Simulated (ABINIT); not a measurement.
The system is Si.

```xyz
4
Lattice="3.8313 0.0000 0.0000 -1.9157 3.3180 0.0000 0.0000 0.0000 6.3326" Properties=species:S:1:pos:R:3 pbc="T T T"
Si    1.9157    1.1060    5.9336
Si    0.0000    2.2120    2.7673
Si    1.9157    1.1060    3.5653
Si    0.0000    2.2120    0.3990
```

This isn't the form of Si at room conditions, which is diamond.

Base run:

```yaml
Program: ABINIT 10.8.3 (patched build)
Functional: PBE
Potentials_or_basis: PseudoDojo NC SR PBE v0.4.1 standard
Cutoff: 381 eV
k_mesh: 6 × 6 × 3
Occupations: fermi-dirac, width 0.05 eV
Spin: no spin polarisation
```

Its results: band gap on the k mesh 0.42 eV, indirect (least direct gap 1.02 eV); pressure 1.4 GPa; largest force 0.010 eV/Å.

Question: The run is repeated on the same cell with these changes: functional from PBE to PBEsol; potentials or basis from PseudoDojo NC SR PBE v0.4.1 standard to PseudoDojo NC SR PBEsol v0.4.1 standard; cutoff from 381 eV to 490 eV. What comes out?

Answer: Band gap on the k mesh 0.30 eV, indirect (least direct gap 0.94 eV); pressure -0.5 GPa; largest force 0.012 eV/Å.

Caveats: an odd mesh through Γ misses points on the zone boundary, where band edges often lie.

Wall time of the runs with 4 atoms in the input: PBE single point, 5.1 s; PBEsol single point, 7.1 s. They ran on one thread of Arm Neoverse V2. Launch command: `abinit run.abi > log 2>&1`. Each time covers all that its run computed. The hosts were shared, so the times are rough.
